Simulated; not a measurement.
## AlSbO4: pressure against volume

AlSbO4, Cmmm, a = 6.354 Å, b = 6.551 Å, c = 3.050 Å. The structure is a Materials Project entry; whether it is the stable form wasn't checked. The program: PBE, PAW, 420 eV, Γ-centred 6×6×10 mesh on 6 atoms, Gaussian smearing 0.02 eV; no spin polarisation. Shape and atoms are relaxed at each volume; pressure is positive in compression.

```tsv
V (Å³/atom)	P (GPa)
9.310	33.21
9.627	22.62
9.944	?
10.262	6.24
10.579	0.01
10.896	-5.09
11.214	-9.10
11.637	-12.81
```

Question: Take V0 = 10.579 Å³/atom, count pressures from its P0 = 0.01 GPa, fit the third-order Birch–Murnaghan form to the other rows, and predict the missing pressure.

Answer: With the Eulerian strain f = ½[(V0/V)^(2/3) − 1] and y = (P − P0)/[3f(1 + 2f)^(5/2)], the form is the line y = B0 + 1.5 B0 (B0′ − 4) f. Rows (f, y): 0.04446, 201.2; 0.03244, 198.5; 0.01024, 192.8; -0.00975, 183.2; -0.01906, 175.6; -0.03078, 162.7. Means f = 0.004592, y = 185.67; Σ(Δf)² = 0.004413, ΣΔfΔy = 2.103; the slope is their ratio. y = 183.5 + 476.5 f GPa, so B0 = 183.5 GPa and B0′ = 4 + 2 × (476.5)/(3 × 183.5) = 5.73. At V = 9.944, f = 0.02107, y = 193.54 and P = 13.57 GPa. The run gave 13.71 GPa, so the fit is 0.14 GPa too low, within the rms miss on the fitted rows (0.32 GPa).

Cost: 8 runs of about 5.5 core-minutes in all, on Arm Neoverse V2 (shared hosts).